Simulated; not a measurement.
All numbers below come from an electronic-structure code, DFT PBE, scalar-relativistic, plane waves, PAW.

Plane waves to 420 eV, a k mesh through Γ of 9×9×9 on the computed 4-atom cell and Gaussian smearing (0.02 eV); no spin polarisation.

```
CELL_PARAMETERS angstrom
1.80353 1.04127 8.84154
-1.80353 1.04127 8.84154
0.00000 -2.08254 8.84154
ATOMIC_POSITIONS crystal
Ga 0.95213 0.95213 0.95213
Ga 0.05779 0.05779 0.05779
Se 0.24679 0.24679 0.24679
Se 0.40929 0.40929 0.40929
```

(1) Is this geometry at equilibrium? Which atom feels the largest force?

(2) Give all forces and the stress.

 The cell holds layers, and where no dispersion correction was added their binding is poorly described.

## Answers

(1) It isn't. Atom 2 (Ga) feels (0.00, 0.00, -5.46) eV/Å, 5.458 eV/Å in size.

(2)
```json
{"atom": "Ga1", "Fx": "0.000", "Fy": "0.000", "Fz": "3.223"}
{"atom": "Ga2", "Fx": "0.000", "Fy": "0.000", "Fz": "-5.458"}
{"atom": "Se3", "Fx": "0.000", "Fy": "0.000", "Fz": "-2.309"}
{"atom": "Se4", "Fx": "0.000", "Fy": "0.000", "Fz": "4.544"}
```
Stress (GPa, compression positive):
```
29.22  0.00  0.00
 0.00 29.22  0.00
 0.00  0.00  3.07
```

The PBE single point behind this (4 atoms in its input) took 43 s of wall time on one thread (processor not recorded). Command: `dft run input.yaml --threads 1 --pin off --max-ram 1331MiB --backend cpu --events-out ev --progress --plain --runs-dir out`. The program was a development build.
